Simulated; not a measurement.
## CsNbN2 (Fd-3m) by several functionals

All numbers come from a PAW code. No magnetic order and no zero-point or thermal motion.

An 8-atom cell of CsNbN2 (Fd-3m) from a materials database, relaxed with r2SCAN. It is cubic, Fd-3m (No. 227); a = 8.894 Å in the conventional setting, 21.99 Å³ an atom. Cs has 12 N at 3.69 Å and 4 Cs at 3.85 Å and 4 Nb at 3.85 Å; Nb has 4 N at 1.93 Å and 4 Cs at 3.85 Å; N has 2 Nb at 1.93 Å and 6 Cs at 3.69 Å.

```
CELL_PARAMETERS angstrom
0.00000 4.44713 4.44713
4.44713 0.00000 4.44713
4.44713 4.44713 0.00000
ATOMIC_POSITIONS crystal
Cs 0.25000 0.25000 0.25000
Cs 0.00000 0.00000 0.00000
Nb 0.75000 0.75000 0.75000
Nb 0.50000 0.50000 0.50000
N 0.62500 0.62500 0.62500
N 0.12500 0.62500 0.62500
N 0.62500 0.12500 0.62500
N 0.62500 0.62500 0.12500
```

Relaxed lattice by functional, symmetry kept:
```
functional  k mesh  a (Å)  volume (Å³/atom)
       PBE   4×4×4  8.946             22.38
    r2SCAN   4×4×4  8.894             21.99
```

Band edges at fixed r2SCAN geometry:
```tsv
level	k mesh	gap (eV)	kind	edges	least direct gap (eV)	rough cost
PBE	6×6×6	1.70	indirect	L → Γ	1.72	17 core-seconds
PBE+SOC	6×6×6	1.70	indirect	Γ–L (0.97) → Γ	1.71	90 core-seconds
r2SCAN	6×6×6	2.01	indirect	L → Γ	2.02	21 core-seconds
HSE06	4×4×4	2.57	indirect	L → Γ	2.58	8 core-minutes
```
PBE: smearing of 0.02 eV; the others have fixed occupations.
Wave cutoffs: 420 eV, 500 eV (r2SCAN).
Points off the special ones are mesh points or PBE's searched band edges, reused at the other levels. Run but not listed, since they were read on a mesh alone, on too coarse a mesh, or into states of the vacuum: PBE0.
Costs come from shared machines and give only the order; PBE's includes the band path. The runs had 4 threads of Arm Neoverse V1 (shared host).

HSE06 gives an indirect gap of 2.57 eV, from L to Γ; the least direct gap is 2.58 eV at Γ. Least and direct gap differ so little that the kind isn't settled. Spin-orbit coupling changes the PBE gap by -0.004 eV, to 1.70 eV; at Γ the threefold valence level splits into a fourfold and a twofold level 0.009 eV apart, the fourfold one on top.

r2SCAN covers 36 % of the step from PBE to HSE06, while HSE06 needs about 22 times r2SCAN's rough cost (on a coarser mesh). Spin-orbit coupling moves PBE's least or direct gap by up to 0.007 eV, so it can be left out where a tenth of an eV counts. Direct and least gap lie within 0.04 eV at some levels, so the kind of gap isn't settled.

Only the levels marked +SOC include spin-orbit coupling.
